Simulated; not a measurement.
# Polymorphs and borrowed structures of CsBr

CsBr was placed in 12 structures, taken from a database of computed structures, borrowed from other compounds or built from prototypes, and relaxed with PBEsol and then r2SCAN+rVV10 in a plane-wave code, symmetry kept. Energies are static, from a final single point; gaps are the least over its mesh and special points. Computed values for non-magnetic cells; some structures come from databases, others from prototypes and may be hypothetical.

```tsv
start	ends in	volume (Å³/atom)	energy, r2SCAN+rVV10 (meV/atom)	gap, r2SCAN+rVV10 (eV)	shaken (PBEsol)
h-MgO type	P6_3/mmc	58.75	130	4.51	returns (8 atoms)
NiAs type	P6_3/mmc	46.91	62	4.83	returns (8 atoms)
zincblende	F-43m	65.90	214	4.42	returns (8 atoms)
rocksalt	Fm-3m	47.09	42	4.87	returns (8 atoms)
InSe type (No. 12)	Cmcm	42.13	35	4.98	returns (8 atoms)
wurtzite	P6_3/mmc	58.76	130	4.51	returns (8 atoms)
BeO type (No. 186)	P6_3/mmc	58.75	130	4.51	returns (8 atoms)
CdTe type (No. 36)	P6_3/mmc	58.75	130	4.51	returns (8 atoms)
CsCl type	Pm-3m	38.66	0	5.29	returns (8 atoms)
BN type (No. 160)	F-43m	65.90	214	4.42	returns (8 atoms)
database cell Pm-3m (2 atoms)	Pm-3m	38.66	0	5.29	returns (8 atoms)
database cell Fm-3m (2 atoms)	Fm-3m	47.09	42	4.87	returns (8 atoms)
```
Energies count from the lowest cell; the last column tells what a randomly displaced small cell does when relaxed without symmetry, which tests only the distortions that fit it.

Of the symmetric cells the lowest is the one started from database cell Pm-3m (2 atoms), which ends in Pm-3m (No. 221), 35 meV an atom below the next (InSe type (No. 12)). Other structures, not tried here, could lie lower.

The start from CsCl type relaxes into the same structure as database cell Pm-3m (2 atoms). The start from rocksalt relaxes into the same structure as database cell Fm-3m (2 atoms). The start from BeO type (No. 186), wurtzite, CdTe type (No. 36) relaxes into the same structure as h-MgO type. The start from BN type (No. 160) relaxes into the same structure as zincblende.

The cells in order of energy (the first three):
- database cell Pm-3m (2 atoms): Pm-3m, 38.66 Å³ an atom. Cs has 8 Br at 3.69 Å; Br has 8 Cs at 3.69 Å.
- InSe type (No. 12): Cmcm, 42.13 Å³ an atom. Around Cs lie 7 Br at 3.56–3.75 Å; around Br lie 7 Cs at 3.56–3.75 Å.
- database cell Fm-3m (2 atoms): Fm-3m, 47.09 Å³ an atom. Cs has 6 Br at 3.61 Å; Br has 6 Cs at 3.61 Å.

The lowest symmetric cell:
```xyz
2
Lattice="4.2604 0.0000 0.0000 0.0000 4.2604 0.0000 0.0000 0.0000 4.2604" Properties=species:S:1:pos:R:3 pbc="T T T"
Cs    0.0000    0.0000    0.0000
Br    2.1302    2.1302    2.1302
```

Spin-orbit coupling is left out.

For some runs the program warns that the potential is rough where the density is thin, which bears on empty states near the vacuum.

Wall-clock times: r2SCAN+rVV10 single point (12 runs, 2 to 4 atoms), 3.9 to 62 s each; r2SCAN+rVV10 relaxation (12 runs, 2 to 4 atoms), 9.3 s to 3.4 min each; PBEsol relaxation (24 runs, 2 to 8 atoms), 1.5 s to 7 min each. They ran on 2 threads of various AMD EPYC, Arm Neoverse and Intel Xeon processors. Launch command: `dft run input.yaml --threads 2 --pin off --max-ram 2211MiB --backend cpu --events-out ev --progress --plain --runs-dir out`. The times give a sense of scale, and aren't a controlled comparison. The hosts were shared, and the program was a development build.
